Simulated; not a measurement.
## Relativity in CaPd

```
CELL_PARAMETERS angstrom
3.50569 0.00000 0.00000
0.00000 3.50569 0.00000
0.00000 0.00000 3.50569
ATOMIC_POSITIONS crystal
Ca 0.00000 0.00000 0.00000
Pd 0.50000 0.50000 0.50000
```

Atoms are numbered in the order listed.

The conventional cell has a = 3.506 Å, b = 3.506 Å, c = 3.506 Å, α = 90.00°, β = 90.00°, γ = 90.00°. Around Ca (atom 1) lie 8 Pd at 3.04 Å. Pd (atom 2) is surrounded by 8 Ca at 3.04 Å.

Structure from Materials Project entry mp-213 (possibly hypothetical), not relaxed further.

Spin polarisation is left out, and whether a magnetic state lies lower isn't shown here.

One fixed cell is solved with PBEsol by full-potential LAPW under different relativistic treatments. Pressure is positive in compression.

The runs use a Γ-centred 12×12×12 k mesh, Fermi–Dirac smearing of 0.05 eV, basis error target 0.25 meV/atom, no spin polarisation.

```tsv
setting	P (GPa)
scalar-relativistic	-1.93
non-relativistic	?
with spin–orbit coupling	-1.93
scalar-relativistic, point nuclei	-1.93
scalar-relativistic, inner shells corrected to Dirac	-1.92
```

(1) Give the missing entry: row "non-relativistic", column "P (GPa)".

## Answers

(1) 0.52.

Timing: 5 timed runs behind this (inputs of 2 atoms) needed 22 s to 4.8 min of wall time each (median 26 s), on one thread of Arm Neoverse V1 (where recorded). Some hosts were shared with other jobs. The program was a development build.
